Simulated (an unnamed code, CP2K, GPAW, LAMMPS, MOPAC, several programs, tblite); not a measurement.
# ZnCdSe2 from cheap methods to r2SCAN, part 3 of 3

Aim: run ZnCdSe2 through methods of unlike cost and see what each gets, and at what price.

Several programs; a static lattice, no spin polarisation. The steps go on from the part before.

## (8) PBE (plane waves, the unnamed code)

input.yaml reads:

```yaml
crystal:
  lattice:
    - [4.1498434416, 0.0, 0.0]
    - [0.0, 4.1498434416, 0.0]
    - [0.0, 0.0, 5.9569182256]
  atoms:
    - { symbol: Zn, position: [0.5, 0.5, 0.5] }
    - { symbol: Cd, position: [0.0, 0.0, 0.0] }
    - { symbol: Se, position: [0.0, 0.5, 0.726218972] }
    - { symbol: Se, position: [0.5, 0.0, 0.273781028] }
kpoints:
  mp_grid: { grid: [6, 6, 4] }
  band_path:
    path:
      - [0.0, 0.0, 0.0]
      - [0.0, 0.5, 0.0]
      - [0.5, 0.5, 0.0]
      - [0.0, 0.0, 0.5]
      - [0.0, 0.5, 0.5]
      - [0.5, 0.5, 0.5]
    npoints: 1
hamiltonian:
  xc: pbe
scf:
  occupations: { method: fixed }
  n_extra_bands: 5
output:
  forces: true
  stress: true
  eigenvalues: true
```

Command:

```console
> dft run input.yaml --threads 2 --pin off --max-ram 2764MiB --backend cpu --events-out ev --progress --plain --runs-dir out
```

The program printed:

```text
Warning: RAYON_NUM_THREADS=2 ignored (pool sized by the plan → 2); use --threads N
scf.n_extra_bands = 5 over 32 filled bands (N_el = 64.0): the run solves 37 bands
Engine: dft, aarch64-unknown-linux-gnu
Pseudopotentials: kind: paw
Pseudopotential: Zn, paw, valence charge 12, recommended cutoff 420 eV (normal), Zn.paw
Pseudopotential: Cd, paw, valence charge 20, recommended cutoff 420 eV (normal), Cd.paw
Pseudopotential: Se, paw, valence charge 16, recommended cutoff 420 eV (normal), Se.paw
Functional definition: PBE
  parameter kappa = 0.804
  parameter beta = 0.06672455060314922
  exchange = pbe_x(kappa = kappa, mu = beta*pi^2/3)
  correlation = pbe_c(beta = beta)
Crystal: 4 atoms, lattice volume = 102.585 Å³
Basis set: ecut = 420 eV, 1971 PW (Γ), exchange–correlation on 60×60×80 points (8 copies of the dense FFT grid, shifted against one another)
Bands: 37, of which v1, the nominal top of the filled ones, is band 32 counted from 1 (31 counted from 0)
Symmetry: 8 space group operations
Space group: P-4m2 (ITA 115), of the structure as read, at distance tolerance 4.7e-5 Å
k-points: 30 of 144 (time reversal used)
Non-local potential: Zn, projectors of the file, l = 0: 2, l = 1: 2, l = 2: 3, l = 3: 1
Non-local potential: Cd, projectors of the file, l = 0: 3, l = 1: 2, l = 2: 2, l = 3: 1
Non-local potential: Se, projectors of the file, l = 0: 2, l = 1: 2, l = 2: 3, l = 3: 1
PAW form: soft (Blöchl's): semilocal exchange-correlation on the pseudo side does not see the compensation charge
PAW one-centre angular grid: Zn, 590 points (default); XC on 64 Gauss nodes
PAW one-centre angular grid: Cd, 590 points (default); XC on 64 Gauss nodes
PAW one-centre angular grid: Se, 590 points (default); XC on 64 Gauss nodes
Initial density: superposition of atomic densities (neutral atoms: chi_scale 0, normalization atom), corrected by the library's trained network
Initial wavefunctions: pseudopotential atomic-orbital guess
Functional: x = pbe(κ = 0.804, μ = 0.2195149727645171), c = pbe(β = 0.06672455060314922)
SCF iter   1: F=—  HF=-22514.256473 eV  |F-HF|=—  |Δ(HF+E_count)|=         —  Δρ=8.44e-4  dr2=1.29e-3  ethr=1.77e-3  ⟨swp⟩=5.0  Hψ=3521  notcnv=0  defer=80
preconditioner: auto → Resta (q_TF=auto, 2.522 Å⁻¹)  ε∞=5.1  [insulator: Δε(μ)=0.778 eV  Ē_g=10.869 eV  n_scr=28 (ndim 8)  ℏωp=22.0 eV  f_vac=0.166  ε∞_Penn≈5.1]
SCF iter   2: F=—  HF=-22514.257388 eV  |F-HF|=—  |Δ(HF+E_count)|=   9.15e-4  Δρ=4.95e-4  dr2=3.64e-4  ethr=2.02e-6  ⟨swp⟩=2.1  Hψ=2218  notcnv=0  defer=89
SCF iter   3: F=—  HF=-22514.257454 eV  |F-HF|=—  |Δ(HF+E_count)|=   6.54e-5  Δρ=3.49e-4  dr2=8.81e-5  ethr=5.68e-7  ⟨swp⟩=2.0  Hψ=1676  notcnv=0  defer=89
SCF iter   4: F=—  HF=-22514.257424 eV  |F-HF|=—  |Δ(HF+E_count)|=   2.99e-5  Δρ=1.07e-4  dr2=1.16e-5  ethr=1.38e-7  ⟨swp⟩=2.0  Hψ=1409  notcnv=0  defer=44
SCF iter   5: F=—  HF=-22514.257435 eV  |F-HF|=—  |Δ(HF+E_count)|=   1.10e-5  Δρ=5.22e-5  dr2=4.27e-6  ethr=1.82e-8  ⟨swp⟩=3.0  Hψ=2077  notcnv=0  defer=73
SCF iter   6: F=—  HF=-22514.257442 eV  |F-HF|=—  |Δ(HF+E_count)|=   7.41e-6  Δρ=2.22e-5  dr2=4.93e-7  ethr=6.67e-9  ⟨swp⟩=2.0  Hψ=1620  notcnv=0  defer=88
SCF iter   7: F=-22514.257443 eV  HF=-22514.257443 eV  |F-HF|=8.60e-8  |Δ(HF+E_count)|=   4.95e-7  Δρ=7.75e-6  dr2=4.04e-8  ethr=1.56e-10  ⟨swp⟩=8.0  Hψ=5939  notcnv=0
SCF 1 converged in 7 iterations: F = -22514.257443 eV  dr2 = 4.04e-8
NSCF: frozen V_eff on 6 k-points
SCF converged after 7 iterations
Free energy (F): -22514.257443 eV
Harris-Foulkes:  -22514.257443 eV  (|F-HF|=8.60e-8)
Internal energy: -22514.257443 eV  (E = F + TS)
E sigma→0 (E₀):  -22514.257443 eV
Fermi energy:    7.092872 eV
--- Per-component energies (eV) ---
  E_band       = -1277.206092
  E_kinetic    = 873.544348
  E_local      = -10789.161748  (includes V_loc(G=0)·N_el)
  E_nonlocal   = -543.653505
  E_hartree    = 5075.947942
  E_xc         = -522.312255
  E_vxc        = -469.912095  (∫ρ·V_xc dr)
  E_paw        = -9734.346388  (= ΣΔE_a)
  E_vpaw       = -499.922510  (= ΣTr[D̂ρ^β])
  E_aug_tail   = -0.001507  (compensation charges beyond the density's cutoff)
  E_ewald      = -6874.274329
  E_smearing   = -0.000000  (= −TS)
  E_closure    = 0.000000  (closes the sum)
  Σ components = -22514.257443   (vs F -22514.257443, Δ=0.00e0)
--- Forces (eV/Å), atoms counted from 1 ---
  atom   1  Zn     0.00000000     0.00000000     0.00000000
  atom   2  Cd     0.00000000     0.00000000     0.00000000
  atom   3  Se    -0.00000000     0.00000000     0.02477289
  atom   4  Se    -0.00000000     0.00000000    -0.02477289
  max |Σ_I F_I| component: 1.04e-17 eV/Å
--- Stress (GPa, compression-positive) ---
        1.771822       0.000000      -0.000000
        0.000000       1.771822       0.000000
       -0.000000       0.000000       1.751494
  P = ⅓ Tr σ = 1.7650 GPa (17.650 kbar)
--- Band table (eV; the first three rows and the last of 30) ---
[... 4 lines left out ...]
```

Wall time 6.2 s (2 threads of Arm Neoverse V2, shared host); peak memory 0.39 GiB.

Gap 0.79 eV; pressure 1.8 GPa.

An earlier relaxation at this level, not shown, gives 26.50 Å³ an atom.

Further single points at scaled volumes (its own cell, shape and fractional coordinates held; logs not shown):

| volume (Å³/atom) | energy (meV/atom, from the lowest) |
| --- | --- |
| 24.91 | 16.8 |
| 25.71 | 3.9 |
| 26.50 | 0.0 |
| 27.30 | 3.6 |
| 28.09 | 13.5 |

A third-order Birch-Murnaghan fit gives V₀ = 26.50 Å³ an atom and B₀ = 50 GPa, with shape and fractional coordinates held.

## (9) r2SCAN (plane waves, the unnamed code)

input.yaml, as its differences from that of step 8:

```diff
@@ -22,3 +22,3 @@
 hamiltonian:
-  xc: pbe
+  xc: r2scan
 scf:
```

Command:

```console
> dft run input.yaml --threads 2 --pin off --max-ram 2764MiB --backend cpu --events-out ev --progress --plain --runs-dir out
```

The program printed:

```text
Warning: RAYON_NUM_THREADS=2 ignored (pool sized by the plan → 2); use --threads N
scf.n_extra_bands = 5 over 32 filled bands (N_el = 64.0): the run solves 37 bands
[... 2 set-up lines as earlier in the session ...]
Pseudopotential: Zn, paw, valence charge 12, recommended cutoff 500 eV (meta_gga), Zn.paw
Pseudopotential: Cd, paw, valence charge 20, recommended cutoff 500 eV (meta_gga), Cd.paw
Pseudopotential: Se, paw, valence charge 16, recommended cutoff 500 eV (meta_gga), Se.paw
Functional definition: r2SCAN
  parameter k0 = 0.174
  parameter k1 = 0.065
  parameter a1 = 4.9479
  exchange = r2scan_x(k0 = k0, k1 = k1, a1 = a1)
  correlation = r2scan_c
Crystal: 4 atoms, lattice volume = 102.585 Å³
Basis set: ecut = 500 eV, 2597 PW (Γ), exchange–correlation on 128×128×180 points (64 copies of the dense FFT grid, shifted against one another)
Bands: 37, of which v1, the nominal top of the filled ones, is band 32 counted from 1 (31 counted from 0)
[... 2 set-up lines as earlier in the session ...]
k-points: 30 of 144 (time reversal used)
[... 4 set-up lines as earlier in the session ...]
PAW frozen core: Zn, regenerated for the run's functional (the file was generated under x = pbe(κ = 0.804, μ = 0.2195149727645171), c = pbe(β = 0.06672455060314922))
PAW frozen core: Cd, regenerated for the run's functional (the file was generated under x = pbe(κ = 0.804, μ = 0.2195149727645171), c = pbe(β = 0.06672455060314922))
PAW frozen core: Se, regenerated for the run's functional (the file was generated under x = pbe(κ = 0.804, μ = 0.2195149727645171), c = pbe(β = 0.06672455060314922))
PAW one-centre angular grid: Zn, 590 points (default); XC on 261 of its mesh's 2673 points in the sphere
PAW one-centre angular grid: Cd, 590 points (default); XC on 160 Gauss nodes
PAW one-centre angular grid: Se, 590 points (default); XC on 160 Gauss nodes
[... 2 set-up lines as earlier in the session ...]
Functional: x = r2scan, c = r2scan; τ floored in thin density (d = 2e-4 eV/Å³)
SCF iter   1: F=—  HF=-22553.268006 eV  |F-HF|=—  |Δ(HF+E_count)|=         —  Δρ=1.04e-2  dr2=5.48e-2  dr2_τ=2.05e-2  ethr=1.77e-3  ⟨swp⟩=5.0  Hψ=3532  notcnv=0  defer=78
preconditioner: auto → Resta (q_TF=auto, 2.522 Å⁻¹)  ε∞=4.6  [insulator: Δε(μ)=1.305 eV  Ē_g=11.584 eV  n_scr=28 (ndim 8)  ℏωp=22.0 eV  f_vac=0.164  ε∞_Penn≈4.6]
SCF iter   2: F=—  HF=-22553.272659 eV  |F-HF|=—  |Δ(HF+E_count)|=   4.65e-3  Δρ=2.57e-3  dr2=4.79e-3  dr2_τ=6.76e-4  ethr=8.56e-5  ⟨swp⟩=2.1  Hψ=1940  notcnv=0  defer=87
SCF iter   3: F=—  HF=-22553.272039 eV  |F-HF|=—  |Δ(HF+E_count)|=   6.20e-4  Δρ=2.51e-3  dr2=3.50e-3  dr2_τ=1.66e-4  ethr=7.48e-6  ⟨swp⟩=2.0  Hψ=1661  notcnv=0  defer=89
SCF iter   4: F=—  HF=-22553.272180 eV  |F-HF|=—  |Δ(HF+E_count)|=   1.40e-4  Δρ=3.78e-4  dr2=1.68e-4  dr2_τ=5.77e-6  ethr=5.46e-6  ⟨swp⟩=2.0  Hψ=1471  notcnv=0  defer=89
SCF iter   5: F=—  HF=-22553.272240 eV  |F-HF|=—  |Δ(HF+E_count)|=   6.01e-5  Δρ=1.77e-4  dr2=3.31e-5  dr2_τ=9.00e-7  ethr=2.62e-7  ⟨swp⟩=2.2  Hψ=1886  notcnv=0  defer=81
SCF iter   6: F=—  HF=-22553.272272 eV  |F-HF|=—  |Δ(HF+E_count)|=   3.21e-5  Δρ=4.48e-5  dr2=3.16e-6  dr2_τ=1.18e-7  ethr=5.16e-8  ⟨swp⟩=2.6  Hψ=1822  notcnv=0  defer=30
SCF iter   7: F=—  HF=-22553.272272 eV  |F-HF|=—  |Δ(HF+E_count)|=   6.19e-7  Δρ=2.03e-5  dr2=3.65e-7  dr2_τ=1.15e-8  ethr=4.94e-9  ⟨swp⟩=2.1  Hψ=1675  notcnv=0  defer=30
SCF iter   8: F=-22553.272272 eV  HF=-22553.272272 eV  |F-HF|=1.89e-10  |Δ(HF+E_count)|=   2.02e-7  Δρ=8.22e-6  dr2=7.07e-8  dr2_τ=1.01e-9  ethr=1.56e-10  ⟨swp⟩=9.3  Hψ=5421  notcnv=0
SCF 1 converged in 8 iterations: F = -22553.272272 eV  dr2 = 7.07e-8
NSCF: frozen V_eff on 6 k-points
SCF converged after 8 iterations
Free energy (F): -22553.272272 eV
Harris-Foulkes:  -22553.272272 eV  (|F-HF|=1.89e-10)
Internal energy: -22553.272272 eV  (E = F + TS)
E sigma→0 (E₀):  -22553.272272 eV
Fermi energy:    6.790079 eV
--- Per-component energies (eV) ---
  E_band       = -1333.380747
  E_kinetic    = 873.613142
  E_local      = -10799.945318  (includes V_loc(G=0)·N_el)
  E_nonlocal   = -537.443008
  E_hartree    = 5084.924374
  E_xc         = -488.656331
  E_vxc        = -510.650790  (∫ρ·V_xc dr)
  E_paw        = -9807.213414  (= ΣΔE_a)
  E_vpaw       = -559.403134  (= ΣTr[D̂ρ^β])
  E_aug_tail   = -0.000459  (compensation charges beyond the density's cutoff)
  E_vtau       = 30.580954  (kinetic-family band-sum trace: ∫τ·v_τ [+ j·A + Jᵃ·Aᵃ] dr)
  E_ewald      = -6874.274329
  E_core_change = -4.276930  (= ΣΔE_core)
  E_smearing   = -0.000000  (= −TS)
  E_closure    = -0.000000  (closes the sum)
  Σ components = -22553.272272   (vs F -22553.272272, Δ=0.00e0)
--- Forces (eV/Å), atoms counted from 1 ---
  atom   1  Zn     0.00000000     0.00000000     0.00000000
  atom   2  Cd     0.00000000     0.00000000     0.00000000
  atom   3  Se     0.00000000     0.00000000     0.00001715
  atom   4  Se    -0.00000000     0.00000000    -0.00001715
  max |Σ_I F_I| component: 1.73e-17 eV/Å
--- Stress (GPa, compression-positive) ---
       -0.019133       0.000000      -0.000000
        0.000000      -0.019133       0.000000
       -0.000000       0.000000       0.001382
  P = ⅓ Tr σ = -0.0123 GPa (-0.123 kbar)
--- Band table (eV; the first three rows and the last of 30) ---
[... 4 lines left out ...]
```

Wall time 15 s (2 threads of Arm Neoverse V2, shared host); peak memory 0.57 GiB.

Gap 1.30 eV; pressure 0.0 GPa.

An earlier relaxation at this level, not shown, gives 25.65 Å³ an atom.

Further single points at scaled volumes (its own cell, shape and fractional coordinates held; logs not shown):

| volume (Å³/atom) | energy (meV/atom, from the lowest) |
| --- | --- |
| 24.11 | 18.6 |
| 24.88 | 4.4 |
| 25.65 | 0.0 |
| 26.42 | 4.0 |
| 27.19 | 15.1 |

A third-order Birch-Murnaghan fit gives V₀ = 25.64 Å³ an atom and B₀ = 58 GPa, with shape and fractional coordinates held.

## (10) The ladder

Run the same way but not shown above: PM6, PM7, GFN2-xTB (tblite), PBE/DZVP, coarse PBE.

Gap and time are those of the single point on the reference cell; the volume comes from each method's relaxation, or else from its energy curve; the modulus is at fixed shape. Times are rough (shared host). GLLB-SC's gap includes its derivative discontinuity.

| method | kind | gap (eV) | volume (Å³/atom) | B₀ (GPa) | atoms computed | CPU time |
| --- | --- | --- | --- | --- | --- | --- |
| CdTeZnSeHgS0.sw | force field | – | 25.11 | 60 | 4 | – |
| PM6 | semi-empirical | 2.99 | – | – | 32 | – |
| PM7 | semi-empirical | 2.84 | 26.58 | 88 | 32 | – |
| GFN1-xTB (tblite) | tight binding | 0.00 | – | – | 32 | – |
| GFN2-xTB (tblite) | tight binding | 2.90 | 28.21 | 27 | 32 | – |
| PBE/DZVP | small basis | 0.80 | 26.83 | 52 | 4 | – |
| PBE/single-zeta | small basis | 0.79 | – | – | 4 | – |
| PBE/SZV | small basis | 1.14 | 27.90 | 53 | 4 | – |
| coarse PBE | low cutoff and mesh | 0.75 | – | – | 4 | – |
| GLLB-SC | model potential | 1.66 | – | – | 4 | – |
| PBE | plane waves | 0.79 | 26.50 | 50 | 4 | 12 s |
| r2SCAN | plane waves | 1.30 | 25.65 | 58 | 4 | 29 s |

## (11) Outcome

This closing draws on all 3 parts.

```
                                               quantity                                                  value
                                                 r2SCAN                  gap 1.30 eV, 25.65 Å³/atom, B₀ 58 GPa
         gap: nearest and farthest of the other methods                     PBE/SZV (-0.17 eV), PM6 (+1.68 eV)
      volume: nearest and farthest of the other methods  CdTeZnSeHgS0.sw (-2.1 %), GFN2-xTB (tblite) (+10.0 %)
bulk modulus: nearest and farthest of the other methods      CdTeZnSeHgS0.sw (+4 %), GFN2-xTB (tblite) (-53 %)
```

What this shows: Among the 9 methods compared for the gap (full PBE left aside), PBE/SZV is nearest to r2SCAN and PM6 farthest. For the volume, of the 5 methods compared (full PBE left aside), CdTeZnSeHgS0.sw comes nearest to r2SCAN and GFN2-xTB (tblite) is farthest. Among the 5 methods compared for the bulk modulus (full PBE left aside), CdTeZnSeHgS0.sw is nearest to r2SCAN and GFN2-xTB (tblite) farthest. Classical potentials are fitted to lattice constants of common crystals, so a close volume there is built in, not predicted. A minimal basis or a coarse cutoff and mesh shifts results by its own error, so closeness to r2SCAN can be chance. Cluster runs see only the k-points that fold onto the zone centre, so their gaps can miss the band edges. GLLB-SC is compared with its derivative discontinuity added. No volume is given for PM6, GFN1-xTB (tblite), PBE/single-zeta, coarse PBE, which can hide a larger miss. GFN1-xTB (tblite) disagrees with r2SCAN even on whether there is a gap. r2SCAN is a yardstick, not the truth: it usually gives gaps below the measured ones.
